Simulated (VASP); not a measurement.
# RuN: single point with PBEsol

The system is RuN.

```xyz
2
Lattice="0.0000 2.2821 2.2821 2.2821 0.0000 2.2821 2.2821 2.2821 0.0000" Properties=species:S:1:pos:R:3 pbc="T T T"
Ru    0.0000    0.0000    0.0000
N     3.4232    3.4232    3.4232
```

The cell comes from a database or a generator and needn't be the stable form of this composition.

| Property | Result |
| --- | --- |
| Program | VASP 6.6.1 |
| Task | single point |
| Functional | PBEsol |
| Potentials or basis | VASP PAW PBE potentials, release 64 (Ru_sv_GW, N_GW) |
| Cutoff | 550 eV |
| k mesh | 10 × 10 × 10 |
| Occupations | gaussian, width 0.05 eV |
| Spin | no spin polarisation |

* Pressure: -12.4 GPa
* Band gap on the k mesh: none (metal or under the smearing width)

Levels at points of the mesh, in eV from the Fermi level:
| k point | band 6 | band 7 | band 8 | band 9 | band 10 | band 11 | band 12 | band 13 | band 14 | band 15 |
| --- | --- | --- | --- | --- | --- | --- | --- | --- | --- | --- |
| (0.00, 0.00, 0.00) | -6.91 | -6.91 | -6.91 | -1.56 | -1.56 | 1.26 | 4.39 | 4.39 | 4.39 | 14.61 |
| (0.50, 0.00, 0.00) | -6.33 | -6.25 | -6.25 | -1.07 | -1.07 | -0.70 | 2.62 | 2.62 | 6.31 | 8.90 |
| (0.50, 0.50, 0.00) | -7.71 | -4.63 | -4.63 | -2.69 | -0.57 | 0.31 | 0.70 | 0.70 | 8.85 | 11.50 |

It took 32 s on 1 thread of Intel(R) Xeon(R) Platinum 8488C (Sapphire Rapids) (shared host), peak memory 0.17 GiB.

Caveat: the PAW data sets were made with another functional, which shifts forces and pressure a little.
